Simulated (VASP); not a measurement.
Crystal: K2TaCl6.

```
K Ta Cl
1.0
     0.00000    4.99675    4.99675
     4.99675    0.00000    4.99675
     4.99675    4.99675    0.00000
K Ta Cl
2 1 6
Direct
  0.75000 0.75000 0.75000
  0.25000 0.25000 0.25000
  0.00000 0.00000 0.00000
  0.76010 0.23990 0.76010
  0.76010 0.23990 0.23990
  0.23990 0.76010 0.23990
  0.23990 0.76010 0.76010
  0.76010 0.76010 0.23990
  0.23990 0.23990 0.76010
```

| Item | Value |
| --- | --- |
| Program | VASP 6.6.1 |
| Task | relaxation of cell and atoms |
| Functional | LDA |
| Potentials or basis | VASP PAW LDA potentials, release 64 (K_sv, Ta_pv, Cl) |
| Cutoff | 600 eV |
| k mesh | 8 × 8 × 8 |
| Occupations | methfessel-paxton, width 0.1 eV |
| Spin | no spin polarisation |

At the start: pressure -2.6 GPa; volume 27.72 Å³/atom.

Task: How do energy, volume and symmetry change on relaxing?

Result: Over 8 steps the energy falls by 33.9 meV/atom and the volume is 23.80 Å³/atom (-14.2 %); space group Fm-3m (No. 225, to 0.05 Å).

Step by step:
| step | energy change (eV) | largest force (eV/Å) | pressure (GPa) | volume (Å³) |
| --- | --- | --- | --- | --- |
| 1 | 0.0000 | 0.1249 | -2.57 | 249.51 |
| 2 | -0.0982 | 0.7520 | 0.55 | 233.78 |
| 3 | -0.1068 | 0.5481 | -0.20 | 237.06 |
| 4 | -0.1836 | 0.4595 | -0.14 | 231.07 |
| 5 | -0.3007 | 0.1564 | 0.52 | 213.70 |
| 6 | -0.3008 | 0.1326 | 0.59 | 212.58 |
| 7 | -0.2918 | 0.2430 | -0.97 | 217.04 |
| 8 | -0.3050 | 0.0067 | 0.00 | 214.16 |

Final structure:
```
K Ta Cl
1.0
     0.00000    4.74864    4.74864
     4.74864    0.00000    4.74864
     4.74864    4.74864    0.00000
K Ta Cl
2 1 6
Direct
  0.75000 0.75000 0.75000
  0.25000 0.25000 0.25000
  0.00000 0.00000 0.00000
  0.75017 0.24983 0.75017
  0.75017 0.24983 0.24983
  0.24983 0.75017 0.24983
  0.24983 0.75017 0.75017
  0.75017 0.75017 0.24983
  0.24983 0.24983 0.75017
```

Caveat: the volume moved by -14 % from the deposited cell, more than functionals usually miss; an odd number of electrons without spin polarisation forces a metal; a magnetic or distorted state may lie lower.

Run time: the LDA cell relaxation behind this (9 atoms in its input) took 5.4 min of wall time on 4 MPI ranks of Intel Xeon 6975P-C (Granite Rapids). Launch command: `mpirun -np 4 vasp_std > vasp.out`. The host was shared, so the time is rough.
